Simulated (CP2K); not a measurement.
Crystal: Ti.

```xyz
1
Lattice="2.8423 0.0000 0.0000 -0.9474 2.6797 0.0000 -0.9474 -1.3399 2.3207" Properties=species:S:1:pos:R:3 pbc="T T T"
Ti    0.0000    0.0000    0.0000
```

This isn't the form of Ti at room conditions, which is hcp.

Base run:

| Quantity | Value |
| --- | --- |
| Program | CP2K 2026.2 |
| Functional | PBE |
| Potentials or basis | all electrons (GAPW); pob-DZVP-rev2 basis |
| Density cutoff | 6803 eV |
| k mesh | 11 × 11 × 11 |
| Occupations | fermi-dirac, width 0.05 eV |
| Spin | no spin polarisation |

Its results: band gap on the k mesh none (metal or under the smearing width); pressure -10.6 GPa.

**Question.** The run is repeated on the same cell with these changes: potentials or basis from all electrons (GAPW); pob-DZVP-rev2 basis to all electrons (GAPW); pob-TZVP-rev2 basis; basis sets from Ti pob-DZVP-rev2 to Ti pob-TZVP-rev2. What comes out?

**Answer.** Band gap on the k mesh none (metal or under the smearing width); pressure -46.9 GPa.

Caveats: all-electron without relativistic terms, which shifts volumes and levels from the 3d row on; the basis of atomic orbitals isn't converged, which shifts pressures, moduli and gaps; the pressure on the cell as given is tens of GPa (some runs).

Of two timed runs behind this, the shorter took 31 s of wall time and the longer 34 s, on one thread of Intel Xeon Platinum 8488C (Sapphire Rapids). Launch command: `OMP_NUM_THREADS=1 cp2k.psmp -i ti_charges.inp -o ti_charges.out`. The hosts were shared, so the times are rough.
